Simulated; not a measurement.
# Calculated ⁴¹K NMR of the central transition for KBH4

Cell: a computed structure from the Materials Project (it need not be an observed phase), taken as it stands.

```
CELL_PARAMETERS angstrom
4.66337 0.00000 0.00000
0.00000 4.67774 0.00000
-0.00767 0.00000 6.54861
ATOMIC_POSITIONS crystal
K 0.75019 0.75000 0.75012
K 0.24981 0.25000 0.24988
B 0.25049 0.25000 0.74996
B 0.74951 0.75000 0.25004
H 0.53483 0.75000 0.14212
H 0.74955 0.96359 0.35808
H 0.96397 0.75000 0.14223
H 0.03603 0.25000 0.85777
H 0.25045 0.03641 0.64192
H 0.25045 0.46359 0.64192
H 0.46517 0.25000 0.85788
H 0.74955 0.53641 0.35808
```

Atom numbers follow the list; atoms alike are taken as one site, whose name carries the number of the first.

Method: Kohn–Sham DFT, LDA, plane waves and PAW, scalar-relativistic, 420 eV cutoff, Γ-centred 6×6×4 k-points, Fermi–Dirac smearing 0.02 eV.

⁴¹K has I = 3/2 and Q = 73.40 mb (Pyykkö 2018); at 16.4 T its Larmor frequency is ν₀ = 17.9 MHz. Only the quadrupole interaction is simulated: positions count from each site's isotropic chemical shift, and J coupling is left out, as are shift anisotropy and dipolar coupling, which fast spinning averages.

**Question.** Give C_Q, η, the quadrupolar product P_Q = |C_Q|(1 + η²/3)^½, the second-order isotropic shift and the breadth of the pattern (fast magic-angle spinning) for each K site.

**Answer.** 

```tsv
site	first shell	C_Q (MHz)	η	P_Q (MHz)	δ_QIS (ppm)	breadth (kHz)
K	12 H at 2.75–2.78 Å	-0.285	0.14	0.286	-6.36	0.254
```

δ_QIS = −(ν_Q²/30ν₀²)[I(I+1) − 3/4](1 + η²/3) × 10⁶ ppm with ν_Q = 3|C_Q|/[2I(2I−1)]; it falls as 1/B₀² in ppm, and the breadth as 1/B₀ in kHz.

Hardware: 1 thread of Arm Neoverse V1 (aarch64; 8 cores open to the job, memory cap 2.5 GiB, no GPU), a shared host with a load of 0.8 a core. Wall time 18 s, CPU time 18 s, peak memory 0.45 GiB.
